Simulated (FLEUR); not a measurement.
# CdSe (Cadmoselite) (P6_3mc) in FLEUR: notebook, part 2 of 2

FLEUR MaX-R8.1 (later development tree). Earlier steps stand in the parts before.

**4. Band structure, PBE**

Changes to inp.xml since step 3:

```diff
@@ -6,6 +6,6 @@
    <calculationSetup>
-      <cutoffs Kmax="4.8" Gmax="14.9" GmaxXC="14.9" numbands="0"/>
+      <cutoffs Kmax="3.5" Gmax="17.5" GmaxXC="17.5" numbands="0"/>
       <scfLoop itmax="60" minDistance="0.00001" maxIterBroyd="15" imix="Anderson" alpha="0.05" precondParam="0.0" spinf="2.0" sdNocoIR="T"/>
       <coreElectrons ctail="T" frcor="F" kcrel="0" coretail_lmax="0"/>
-      <xcFunctional name="wign" relativisticCorrections="F"/>
+      <xcFunctional name="pbe" relativisticCorrections="F"/>
       <magnetism jspins="1"/>
@@ -24,3 +24,3 @@
       <xi:include xmlns:xi="http://www.w3.org/2001/XInclude" href="sym.xml"> </xi:include>
-      <bulkLattice scale="0.9864848297">
+      <bulkLattice scale="1.0">
          <bravaisMatrix>
@@ -34,4 +34,4 @@
       <species name="Cadmium (Cd)" element="Cd" atomicNumber="48">
-         <mtSphere radius="2.4" gridPoints="817" logIncrement="0.016"/>
-         <atomicCutoffs lmax="10" lnonsphr="8"/>
+         <mtSphere radius="2.47" gridPoints="817" logIncrement="0.016"/>
+         <atomicCutoffs lmax="9" lnonsphr="7"/>
          <electronConfig flipSpins="F">
@@ -48,4 +48,4 @@
       <species name="Selenium (Se)" element="Se" atomicNumber="34">
-         <mtSphere radius="2.04" gridPoints="695" logIncrement="0.018"/>
-         <atomicCutoffs lmax="8" lnonsphr="6"/>
+         <mtSphere radius="2.1" gridPoints="695" logIncrement="0.018"/>
+         <atomicCutoffs lmax="7" lnonsphr="5"/>
          <electronConfig flipSpins="F">
```

Contents of crystal.txt:

```
CdSe
&input cartesian=F /
4.3000000000  0.0000000000  0.0000000000
-2.1500000000  3.7239092363  0.0000000000
0.0000000000  0.0000000000  7.0200000000
1.8897261246
1.0 1.0 1.0

4
48 0.6666666667  0.3333333333  0.5000000000
48 0.3333333333  0.6666666667  0.0000000000
34 0.6666666667  0.3333333333  0.8850000000
34 0.3333333333  0.6666666667  0.3850000000

&kpt div1=7 div2=7 div3=4 gamma=T /
```

Contents of inp.xml (bands):

```
<?xml version="1.0" encoding="UTF-8" standalone="no"?>
<fleurInput fleurInputVersion="0.39">
   <comment>
      CdSe                                                                                                
   </comment>
   <calculationSetup>
      <cutoffs Kmax="3.5" Gmax="17.5" GmaxXC="17.5" numbands="0"/>
      <scfLoop itmax="60" minDistance="0.00001" maxIterBroyd="15" imix="Anderson" alpha="0.05" precondParam="0.0" spinf="2.0" sdNocoIR="T"/>
      <coreElectrons ctail="T" frcor="F" kcrel="0" coretail_lmax="0"/>
      <xcFunctional name="pbe" relativisticCorrections="F"/>
      <magnetism jspins="1"/>
      <soc l_soc="F" theta="0.0" phi="0.0" spav="F"/>
      <expertModes spex="0" secvar="F"/>
      <geometryOptimization l_f="F" forcealpha="1.0" forcemix="BFGS" epsdisp="0.00001" epsforce="0.00001"/>
      <ldaU l_linMix="F" mixParam="0.05" spinf="1.0"/>
   </calculationSetup>
   <cell>
      <bzIntegration valenceElectrons="72.0" mode="hist" fermiSmearingEnergy="0.00183747">
         <kPointListSelection listName="path-1"/>
         <!-- k-points included here -->
         <xi:include xmlns:xi="http://www.w3.org/2001/XInclude" href="kpts.xml"> </xi:include>
      </bzIntegration>
      <!-- symmetry operations included here -->
      <xi:include xmlns:xi="http://www.w3.org/2001/XInclude" href="sym.xml"> </xi:include>
[... 33 lines left out ...]
         <lo type="SCLO" l="2" n="3" eDeriv="0"/>
         <lo type="SCLO" l="0" n="4" eDeriv="2"/>
         <lo type="SCLO" l="1" n="4" eDeriv="2"/>
         <lo type="SCLO" l="3" n="4" eDeriv="2"/>
      </species>
   </atomSpecies>
   <atomGroups>
      <atomGroup species="Cadmium (Cd)">
         <relPos label="                   1">-1.000/3.000 1.000/3.000 1.000/2.000</relPos>
         <relPos label="                   2">1.000/3.000 -1.000/3.000 .0000000000</relPos>
         <force calculate="T" relaxXYZ="TTT"/>
      </atomGroup>
      <atomGroup species="Selenium (Se)">
         <relPos label="                   3">-1.000/3.000 1.000/3.000 -.1150000000</relPos>
         <relPos label="                   4">1.000/3.000 -1.000/3.000 .3850000000</relPos>
         <force calculate="T" relaxXYZ="TTT"/>
      </atomGroup>
   </atomGroups>
   <output dos="F" band="T" slice="F">
      <checks vchk="F" cdinf="F"/>
      <bandDOS minEnergy="-.5*Htr" maxEnergy="0.5*Htr" sigma="0.015" storeEVData="T"/>
      <vacuumDOS vacdos="F" integ="F" star="F" nstars="0" locx1="0.0" locy1="0.0" locx2="0.0" locy2="0.0" nstm="0" tworkf="0.0"/>
      <unfoldingBand unfoldBand="F" supercellX="1" supercellY="1" supercellZ="1"/>
      <plotting iplot="0" polar="F">
         <plot TwoD="T" vec1="  1.0  0.0  0.0" vec2="  0.0  1.0  0.0" vec3="  0.0  0.0  1.0" zero="  0.0  0.0  0.0" file="plot"/>
      </plotting>
      <chargeDensitySlicing numkpt="0" minEigenval="0.0" maxEigenval="0.0" nnne="0" pallst="F"/>
      <specialOutput eonly="F"/>
      <moessbauerParams electricFieldGradient="T" isomerShift="T" coreHyperfine="T" valenceHyperfine="T"/>
      <magneticCircularDichroism mcd="F" energyLo="-10.0" energyUp="0.0"/>
   </output>
  <!-- We include the file relax.xml here to enable relaxations (see documentation) -->
  <xi:include xmlns:xi="http://www.w3.org/2001/XInclude" href="relax.xml"> <xi:fallback/> </xi:include>
</fleurInput>
```

Potentials or basis: all-electron, FLAPW.

The run is started by

```console
inpgen -f crystal.txt -profile veryFastHighL
# inp.xml edited to the form shown
fleur_MPI
fleur_MPI   # second run, on inp.xml (bands)
```

The log of the run:

```text
Welcome to FLEUR        (www.flapw.de)
      MaX-Release 8.1          (www.max-centre.eu)

 ========== k-point set info ==========
 Selected k-point list: default-1
 k-point list type: mesh
 7 x 7 x 4
 Number of k points: 24

 ------------Calculation Setup---------------------------
 Number of MPI-tasks      :            1
 Number of PE/node        :            1
 Number of OMP-threads    :            1
 Most efficient MPI parallelization for:
           1           2           3           4           6           8          12          24
 Additional eigenvalue parallelization possible
 Number of basis functions:          704
 Approximate size of matrices (H+S) per k-point:         0.015 GB
 --------------------------------------------------------
 Iteration:     1   Distance:       6.35780592 me/bohr^3
 Iteration:     2   Distance:       5.73655696 me/bohr^3
 Iteration:     3   Distance:       3.27419472 me/bohr^3
 Iteration:     4   Distance:       1.22775387 me/bohr^3
 Iteration:     5   Distance:       0.91514019 me/bohr^3
 Iteration:     6   Distance:       0.20911380 me/bohr^3
 Iteration:     7   Distance:       0.12488802 me/bohr^3
 Iteration:     8   Distance:       0.05962375 me/bohr^3
 Iteration:     9   Distance:       0.00579055 me/bohr^3
 Iteration:    10   Distance:       0.00545971 me/bohr^3
 Iteration:    11   Distance:       0.00102589 me/bohr^3
 Iteration:    12   Distance:       0.00062997 me/bohr^3
 Iteration:    13   Distance:       0.00022639 me/bohr^3
 Iteration:    14   Distance:       0.00006534 me/bohr^3
 Iteration:    15   Distance:       0.00004466 me/bohr^3
 Iteration:    16   Distance:       0.00004038 me/bohr^3
 Iteration:    17   Distance:       0.00002207 me/bohr^3
 Iteration:    18   Distance:       0.00000526 me/bohr^3

 ********************************************************************
 Run finished successfully
 Stop message:
   all done
 ********************************************************************
```

Wall time 2.6 min (1 thread of Arm Neoverse V2, shared host); peak memory 0.13 GiB.

Results:

```yaml
Free_energy: -436813.2626 eV
Band_gap_on_the_k_mesh: 0.70 eV, direct
Band_gap_along_the_path: 0.70 eV, direct
Valence_electrons_inside_the_program's_atomic_spheres: Cd 18.37; Se 13.59 (radii Cd 2.47, Se 2.1 bohr)
```

Levels at the corners of the path, in eV from the valence-band top:
```tsv
point	band 33	band 34	band 35	band 36	band 37	band 38	band 39	band 40
Γ	-0.72	-0.01	0.00	0.00	0.70	2.12	5.89	5.89
M	-2.56	-1.86	-1.24	-0.83	3.23	3.31	4.81	6.15
K	-3.07	-1.79	-1.79	-1.78	4.39	4.80	4.80	7.05
Γ	-0.72	-0.01	0.00	0.00	0.70	2.12	5.89	5.89
A	-0.37	-0.37	-0.37	-0.37	2.34	2.34	5.82	5.82
L	-1.38	-1.38	-1.29	-1.29	2.99	2.99	4.79	4.79
H	-2.49	-2.49	-1.06	-1.06	3.80	3.80	5.92	5.92
A	-0.37	-0.37	-0.37	-0.37	2.34	2.34	5.82	5.82
L	-1.38	-1.38	-1.29	-1.29	2.99	2.99	4.79	4.79
M	-2.56	-1.86	-1.24	-0.83	3.23	3.31	4.81	6.15
K	-3.07	-1.79	-1.79	-1.78	4.39	4.80	4.80	7.05
H	-2.49	-2.49	-1.06	-1.06	3.80	3.80	5.92	5.92
```

Core levels (eV from the Fermi level):
| atom | levels |
| --- | --- |
| 1 Cd | 1s1/2 -26506.0, 2s1/2 -3930.7, 2p1/2 -3658.9, 2p3/2 -3466.4, 3s1/2 -729.4, 3p1/2 -620.5, 3p3/2 -586.2, 3d3/2 -393.5, 3d5/2 -386.5 |
| 2 Cd | 1s1/2 -26506.0, 2s1/2 -3930.7, 2p1/2 -3658.9, 2p3/2 -3466.4, 3s1/2 -729.4, 3p1/2 -620.5, 3p3/2 -586.2, 3d3/2 -393.5, 3d5/2 -386.5 |
| 3 Se | 1s1/2 -12494.4, 2s1/2 -1599.9, 2p1/2 -1434.5, 2p3/2 -1392.8, 3s1/2 -207.1, 3p1/2 -150.6, 3p3/2 -144.7 |
| 4 Se | 1s1/2 -12494.4, 2s1/2 -1599.9, 2p1/2 -1434.5, 2p3/2 -1392.8, 3s1/2 -207.1, 3p1/2 -150.6, 3p3/2 -144.7 |

**5. Equation of state, PBE, 26.42 Å³/atom (volume scaled by 0.94)**

Changes to inp.xml since step 4:

```diff
@@ -24,3 +24,3 @@
       <xi:include xmlns:xi="http://www.w3.org/2001/XInclude" href="sym.xml"> </xi:include>
-      <bulkLattice scale="1.0">
+      <bulkLattice scale="0.9795861087">
          <bravaisMatrix>
@@ -34,3 +34,3 @@
       <species name="Cadmium (Cd)" element="Cd" atomicNumber="48">
-         <mtSphere radius="2.47" gridPoints="817" logIncrement="0.016"/>
+         <mtSphere radius="2.4" gridPoints="817" logIncrement="0.016"/>
          <atomicCutoffs lmax="9" lnonsphr="7"/>
@@ -48,3 +48,3 @@
       <species name="Selenium (Se)" element="Se" atomicNumber="34">
-         <mtSphere radius="2.1" gridPoints="695" logIncrement="0.018"/>
+         <mtSphere radius="2.04" gridPoints="695" logIncrement="0.018"/>
          <atomicCutoffs lmax="7" lnonsphr="5"/>
```

The run is started by

```console
inpgen -f crystal.txt -profile veryFastHighL
# inp.xml edited to the form shown
fleur_MPI
```

Run time: 2.1 min. Hardware: 1 thread of Arm Neoverse V2, shared host; peak memory 0.13 GiB.

Results (log left out):

```
Free energy                                           : -436812.7098 eV
Band gap on the k mesh                                : 0.83 eV, direct
Valence electrons inside the program's atomic spheres : Cd 18.26; Se 13.41 (radii Cd 2.4, Se 2.04 bohr)
```

Caveat: the plane-wave cutoff is short for the semicore states, which can make moduli rough.

**6. Equation of state, PBE, 26.98 Å³/atom (volume scaled by 0.96)**

Changes to inp.xml since step 5:

```diff
@@ -24,3 +24,3 @@
       <xi:include xmlns:xi="http://www.w3.org/2001/XInclude" href="sym.xml"> </xi:include>
-      <bulkLattice scale="0.9795861087">
+      <bulkLattice scale="0.9864848297">
          <bravaisMatrix>
```

Potentials or basis: all-electron, FLAPW.

The run is started by

```console
inpgen -f crystal.txt -profile veryFastHighL
# inp.xml edited to the form shown
fleur_MPI
```

It took 2.2 min on 1 thread of Arm Neoverse V2, shared host; peak memory 0.13 GiB.

It converged, with:

| Item | Value |
| --- | --- |
| Free energy | -436812.8000 eV |
| Band gap on the k mesh | 0.79 eV, direct |
| Valence electrons inside the program's atomic spheres | Cd 18.24; Se 13.40 (radii Cd 2.4, Se 2.04 bohr) |

Caveat: the plane-wave cutoff is short for the semicore states, which can make moduli rough.

**7. Equation of state, PBE, 28.10 Å³/atom**

Changes to inp.xml since step 6:

```diff
@@ -24,3 +24,3 @@
       <xi:include xmlns:xi="http://www.w3.org/2001/XInclude" href="sym.xml"> </xi:include>
-      <bulkLattice scale="0.9864848297">
+      <bulkLattice scale="1.0000000000">
          <bravaisMatrix>
```

The run is started by

```console
inpgen -f crystal.txt -profile veryFastHighL
# inp.xml edited to the form shown
fleur_MPI
```

Wall time 2.4 min (1 thread of Arm Neoverse V2, shared host); peak memory 0.13 GiB.

Results (log left out):

```
Free energy                                           : -436812.9133 eV
Band gap on the k mesh                                : 0.70 eV, direct
Valence electrons inside the program's atomic spheres : Cd 18.21; Se 13.38 (radii Cd 2.4, Se 2.04 bohr)
```

Caveat: the plane-wave cutoff is short for the semicore states, which can make moduli rough.

**8. Equation of state, PBE, 29.23 Å³/atom (volume scaled by 1.04)**

Changes to inp.xml since step 7:

```diff
@@ -24,3 +24,3 @@
       <xi:include xmlns:xi="http://www.w3.org/2001/XInclude" href="sym.xml"> </xi:include>
-      <bulkLattice scale="1.0000000000">
+      <bulkLattice scale="1.0131594038">
          <bravaisMatrix>
```

The run is started by

```console
inpgen -f crystal.txt -profile veryFastHighL
# inp.xml edited to the form shown
fleur_MPI
```

Wall time 2.5 min (1 thread of Arm Neoverse V2, shared host); peak memory 0.14 GiB.

Results (log left out):

| Item | Value |
| --- | --- |
| Free energy | -436812.9584 eV |
| Band gap on the k mesh | 0.62 eV, direct |
| Valence electrons inside the program's atomic spheres | Cd 18.19; Se 13.36 (radii Cd 2.4, Se 2.04 bohr) |

Caveat: the plane-wave cutoff is short for the semicore states, which can make moduli rough.

**9. Equation of state, PBE, 29.79 Å³/atom (volume scaled by 1.06)**

Changes to inp.xml since step 8:

```diff
@@ -24,3 +24,3 @@
       <xi:include xmlns:xi="http://www.w3.org/2001/XInclude" href="sym.xml"> </xi:include>
-      <bulkLattice scale="1.0131594038">
+      <bulkLattice scale="1.0196128224">
          <bravaisMatrix>
```

Potentials or basis: all-electron, FLAPW.

The run is started by

```console
inpgen -f crystal.txt -profile veryFastHighL
# inp.xml edited to the form shown
fleur_MPI
```

Run time: 2.5 min. Hardware: 1 thread of Arm Neoverse V2, shared host; peak memory 0.14 GiB.

The run converged. Its results:

* Free energy: -436812.9675 eV
* Band gap on the k mesh: 0.57 eV, direct
* Valence electrons inside the program's atomic spheres: Cd 18.17; Se 13.36 (radii Cd 2.4, Se 2.04 bohr)

Caveat: the plane-wave cutoff is short for the semicore states, which can make moduli rough.

**10. Equation of state, PBE**

This step only gathers the single runs of the series.

What came out:

* Equilibrium volume: 30.17 Å³/atom (rough: see the caveat)
* Bulk modulus at fixed shape and positions: 19.8 GPa (rough)

Energy against volume, from the lowest point:
| volume (Å³/atom) | energy (meV/atom) |
| --- | --- |
| 26.416 | 64.43 |
| 26.978 | 41.88 |
| 28.102 | 13.55 |
| 29.227 | 2.29 |
| 29.789 | 0.00 |

Caveat: the fit is doubtful: noisy points or a state that changes with volume; the minimum lies near or beyond the end of the volumes run; the plane-wave cutoff is short for the semicore states, which can make moduli rough; the cell was scaled at fixed shape and fractional positions, which overstates the stiffness of a crystal with free parameters, most of all of layers and chains.

**11. How close it comes**

Step 4. A measured gap of CdSe is 1.841 eV (2 K; a printed reference work, data compilation); the calculated 0.70 eV misses it by -1.14 eV. So large a miss can be the level of theory's own, or it may mean another phase, state or a wrong row. Spin-orbit coupling on Cd, Se is left out. The value is that of PBE, without temperature or zero-point motion. Semilocal functionals fall short of measured gaps as a rule.
